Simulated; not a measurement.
# MgTe: the effect of functional

The system is MgTe.

```
Te Mg
1.0
     4.57948    0.00000    0.00000
    -2.28974    3.96595    0.00000
     0.00000    0.00000    7.42646
Te Mg
2 2
Direct
  0.66667 0.33333 0.88500
  0.33333 0.66667 0.38500
  0.66667 0.33333 0.50000
  0.33333 0.66667 0.00000
```

The cell isn't the ideal one: volume scaled by 1.04.

Alike in all runs:

```yaml
Program: an electronic-structure code
Task: single point
Potentials_or_basis: built-in PAW
k_mesh: 7 × 7 × 4
Occupations: fermi-dirac, width 0.05 eV
Spin: no spin polarisation
```

```tsv
functional	cutoff	gap on the mesh (eV)	pressure (GPa)	largest force (eV/Å)
PBEsol	420 eV (not typed: the program's choice for these potentials)	2.26	-0.3	0.20
r2SCAN	500 eV (not typed: the program's choice for these potentials)	?	?	?
LDA	420 eV (not typed: the program's choice for these potentials)	2.14	-1.5	0.20
```

Problem. What does the run with functional r2SCAN give?

Solution. gap on the mesh 3.08 eV; pressure 0.1 GPa; largest force 0.22 eV/Å.

Caveats: odd divisions of the mesh miss points on the zone boundary, where band edges often lie, so the gap on the mesh can be too wide; spin-orbit coupling is left out, which moves the levels of the heavy elements; the PAW data sets come from PBE, with cores solved anew for the run's functional, which leaves a small shift of forces and pressure.

A k mesh can miss the band edges.

Runs at the PBE level aren't shown here.

Wall-clock times with 4 atoms in the input: LDA single point, 7.2 s; PBEsol single point, 11 s; r2SCAN single point, 15 s. They ran on one thread of Intel Xeon at 2.3 GHz. Launch command: `dft run input.yaml --threads 1 --pin off --max-ram 3584MiB --backend cpu --events-out ev --progress --plain --runs-dir out`. Each time covers all that its run computed. The hosts were shared with other jobs. The program was a development build.
